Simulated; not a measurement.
Does SnPbO3 in Pm-3m form from PbO and SnO2?

Plane-wave DFT with scalar-relativistic PAW potentials, cutoff 420 eV, Γ-centred meshes chosen by cell and gap, Gaussian smearing with energies taken to zero width. Every cell was relaxed (cell and atoms) in a run of its own, within the symmetry of its start. Functional: PBE.

The ternary relaxed to Pm-3m, 5 atoms in the computed cell, a = 4.123 Å; sites (symmetry × multiplicity) Sn m-3m × 1, Pb m-3m × 1, O 4/mm.m × 3.

Total energies hold large constants for each element; a whole number of eV per atom of each element is taken off below, which cancels in a balanced reaction.

```csv
compound,lowest structure computed,structures tried,V (Å³/atom),gap on mesh (eV),"E (eV per formula unit, common shift removed)"
SnPbO3,Pm-3m,1,14.02,1.04,-7.1066
PbO,P4/nmm,8,22.87,1.77,-2.5736
SnO2,P4_2/mnm,10,12.58,0.68,-4.9846
```

Task: Balance the reaction and work out its energy at 0 K.

Result: The balance is PbO + SnO2 → SnPbO3. ΔE = 0.452 eV per formula unit, 90 meV/atom, and the volume changes by -16.0 %. This form of the ternary lies above these binaries, so at 0 K it is at best metastable, by at least this much. The ternary is denser, so pressure favours it: ΔE/ΔV with rigid cells gives about 5 GPa, a scale only, since the binaries may first turn into denser forms of their own. Against the elements it is bound by 1.32 eV/atom, 15 times the size of this reaction energy: the binaries together are bound more strongly still, and stability is decided by the small difference. A lower form of a binary that wasn't tried would raise the value, and a lower form of the ternary would lower it.

Spin-orbit coupling is left out, which matters for the bands of heavy elements. Each cell of PbO holds layers, and where no dispersion correction was added their binding is poorly described. For Tl, Pb and Bi spin-orbit coupling shifts energies too.

Time and hardware: 6 timed runs behind this needed 3.5 to 41 s of wall time each (median 12 s), on 1 to 4 threads of various Arm Neoverse and Intel Xeon processors (where recorded). Launch command of the longest: `dft run input.yaml --threads 1 --pin off --max-ram 2560MiB --backend cpu --events-out ev --progress --plain --runs-dir out`. Some hosts were shared with other jobs. The program was a development build.
